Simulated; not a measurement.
**Structure search for BiS2**

Level of theory: DFT PBE, scalar-relativistic, plane waves, PAW. Settings: cutoff 420 eV, Γ-centred meshes spaced at most about 0.3 Å⁻¹, and about 0.25 Å⁻¹ or finer for metals (2π included), Gaussian smearing. No spin polarisation.

The zero of energy is the elements' standard structures at the same level; no fitted shifts are applied.

These are static total energies at zero pressure. The comparison covers the computed candidates alone. No dispersion correction is applied, so the spacing and binding between layers, chains or molecules are poorly described (C2/m, I4/mmm), and this can change margins and order among such cells. These runs have no spin–orbit coupling, which can matter for Bi. Kohn–Sham gaps at this level usually fall short of measured ones. The missing spin–orbit coupling can work the other way here. The reference form of S is held partly by dispersion forces, which this level lacks.

Invented guesses and database cells were relaxed alike, and ends that match in structure were merged. ΔE counts from the first row. Coordination counts S atoms around Bi (those within 1.25 times the shortest such distance or 1.15 times the sum of covalent radii). The ends were matched against large subsets of the Crystallography Open Database and the Materials Project, so a missing match doesn't prove that a structure is unreported.

```json
{"#": "1", "reached from": "a Materials Project cell", "type and space group": "C2/m (No. 12)", "atoms": "12", "Å³/atom": "25.7", "coordination": "Bi 5", "ΔE (meV/atom)": "0", "gap on mesh (eV)": "1.16", "in databases": "Materials Project"}
{"#": "2", "reached from": "random cell", "type and space group": "I4/mmm (No. 139)", "atoms": "6", "Å³/atom": "27.1", "coordination": "Bi 4", "ΔE (meV/atom)": "298", "gap on mesh (eV)": "0.00", "in databases": "no match"}
{"#": "3", "reached from": "random cell", "type and space group": "rutile, P4_2/mnm (No. 136)", "atoms": "6", "Å³/atom": "28.3", "coordination": "Bi 6", "ΔE (meV/atom)": "334", "gap on mesh (eV)": "0.00", "in databases": "no match"}
{"#": "4", "reached from": "random cell", "type and space group": "I4_1/amd (No. 141)", "atoms": "6", "Å³/atom": "22.4", "coordination": "Bi 4", "ΔE (meV/atom)": "691", "gap on mesh (eV)": "0.00", "in databases": "no match"}
```

The lowest: Space group C2/m (No. 12), monoclinic, a = 15.937 Å, b = 4.085 Å, c = 11.872 Å, β = 127.2°. Bi on its first site has 1 S at 2.62 Å and 4 S at 2.82–2.92 Å; Bi on its second site has 1 S at 2.62 Å and 4 S at 2.85–2.88 Å; around S on its first site lie 1 Bi at 2.62 Å and 2 Bi at 2.82 Å; around S on its second site lie 1 Bi at 2.62 Å and 2 Bi at 2.85 Å; S on its third site has 1 S at 2.08 Å and 2 Bi at 2.88 Å; 1 more site not described. Its energy over the elements is −0.275 eV/atom. It lies below the elements, which doesn't yet make it stable against other compounds or structures. Materials Project cells can be hypothetical, and an observed structure of this formula, if there is one, may be missing.

```
Bi S
1.0
     7.96833   -2.04251    0.00000
     7.96833    2.04251    0.00000
    -7.17180    0.00000    9.46057
Bi S
4 8
Direct
  0.69993 0.69993 0.59660
  0.61021 0.61021 0.89881
  0.38979 0.38979 0.10119
  0.30007 0.30007 0.40340
  0.65741 0.65741 0.34584
  0.20861 0.20861 0.84878
  0.07895 0.07895 0.04077
  0.79139 0.79139 0.15122
  0.96383 0.96383 0.54973
  0.92105 0.92105 0.95923
  0.34259 0.34259 0.65416
  0.03617 0.03617 0.45027
```

The second: Space group I4/mmm (No. 139), tetragonal, a = 5.568 Å, c = 10.484 Å. Bi is surrounded by 4 S at 2.84 Å and 1 Bi at 3.22 Å; S is surrounded by 1 S at 2.10 Å and 2 Bi at 2.84 Å. Counting S atoms around Bi, the first has Bi 5 and the second has Bi 4. The first and the second both hold S–S pairs. Cells relaxed within their symmetry can be saddle points. Some types were kept out of the candidates beforehand, so the set may lack a known form.
